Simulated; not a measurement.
Crystal: YSi.

```
CELL_PARAMETERS angstrom
2.14330 -5.28377 0.00000
2.14330 5.28377 0.00000
0.00000 0.00000 3.83365
ATOMIC_POSITIONS crystal
Y 0.85937 0.14063 0.25000
Y 0.14063 0.85937 0.75000
Si 0.57552 0.42448 0.25000
Si 0.42448 0.57552 0.75000
```

The cell is a database's computed one.

* Program: an electronic-structure code
* Task: relaxation of cell and atoms
* Functional: PBEsol
* Dispersion: D4
* Potentials or basis: built-in PAW
* Cutoff: 420 eV (not typed: the program's choice for these potentials)
* k mesh: 7 × 7 × 7
* Occupations: fermi-dirac, width 0.05 eV
* Spin: no spin polarisation

At the start: volume 21.71 Å³/atom.

Task: How do energy, volume and symmetry change on relaxing?

Result: It ends after 6 steps and the volume is 20.74 Å³/atom (-4.4 %); space group Cmcm (No. 63, to 0.05 Å).

Step by step:
```
step  energy change (eV)  largest force (eV/Å)  volume (Å³)
   1              0.0000                0.0669        86.83
   2             -0.0524                0.0311        83.33
   3             -0.0530                0.0024        83.05
   4             -0.0531                0.0110        82.97
   5             -0.0531                0.0027        82.97
   6             -0.0528                0.0027        82.97
```

Final structure:
```
CELL_PARAMETERS angstrom
2.10328 -5.20139 0.00000
2.10328 5.20139 0.00000
0.00000 0.00000 3.79207
ATOMIC_POSITIONS crystal
Y 0.85950 0.14050 0.25000
Y 0.14050 0.85950 0.75000
Si 0.57608 0.42392 0.25000
Si 0.42392 0.57608 0.75000
```

Caveat: the plane-wave basis is chosen anew once the cell has moved, so the energies of steps on either side of that aren't comparable; the PAW data sets come from PBE, with cores solved anew for the run's functional, which leaves a small shift of forces and pressure.

The PBEsol+D4 cell relaxation behind this (4 atoms in its input) took 11 s of wall time on 2 threads of Intel Xeon 6975P-C (Granite Rapids), with a peak memory of 0.49 GiB. The command was `dft run input.yaml --threads 2 --pin off --max-ram 5632MiB --backend cpu --events-out ev --progress --plain --runs-dir out`. The host was shared, so the time is rough. The program was a development build.
